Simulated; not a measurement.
Hf2S: do energies and stresses tell the same story?

Level of theory: DFT PBE, scalar-relativistic, plane waves, PAW.

Cutoff 420 eV; k points 12×12×4 on the computed 6-atom cell (Γ-centred); Gaussian smearing, width 0.10 eV; no spin polarisation.

Relaxed cell: P6_3/mmc, a = 3.388 Å, b = 3.388 Å, c = 11.805 Å, α = 90.00°, β = 90.00°, γ = 120.00°, 6 atoms in the primitive cell. Whether it is the stable form of this composition wasn't checked.

Energies at zero smearing and pressures from the stress tensor, at volumes with shape and atoms relaxed:
```csv
V (Å³/atom),E − E(first) (meV/atom),P (GPa)
17.213,0.00,21.23
17.800,-65.47,14.70
18.387,-108.75,9.06
18.974,-132.79,4.18
19.560,-140.20,-0.03
20.147,-133.30,-3.65
20.734,-114.11,-6.75
21.517,-72.44,-10.20
```

Task: Check P = −dE/dV between neighbouring volumes, and get the bulk modulus from the pressures alone.

Result: With 1 eV/Å³ = 160.2 GPa:
```csv
middle V (Å³/atom),−ΔE/ΔV (GPa),mean P (GPa)
17.507,17.876,17.964
18.093,11.816,11.878
18.680,6.564,6.618
19.267,2.024,2.076
19.854,-1.884,-1.839
20.441,-5.239,-5.201
21.125,-8.534,-8.475
```

The two differ by 0.09 GPa at most. The mean of two end pressures misses the average over a step by about ΔV² P″/12, up to 0.08 GPa here; with that taken off 0.01 GPa remains. Around V = 19.560 Å³/atom, the two neighbours give B = −V ΔP/ΔV = 19.560 × 7.83 / 1.174 = 130.5 GPa, against B0 = 129.6 GPa from the Birch–Murnaghan fit of the energies.

Spin–orbit coupling is left out, which can shift energies with elements as heavy as these.

Wall times with 6 atoms in the input, where recorded: PBE fixed-volume relaxation (7 runs), 86 s to 2.2 min each on one thread of Intel Xeon Platinum 8259CL (Skylake/Cascade Lake); PBE single point, 3.2 min on one thread of Intel Xeon Platinum 8175M (Skylake/Cascade Lake); PBE cell relaxation, 4.1 min on one thread of Intel Xeon Platinum 8175M (Skylake/Cascade Lake). The times give a sense of scale, and aren't a controlled comparison. The hosts were shared, so the times are rough. The program was a development build.
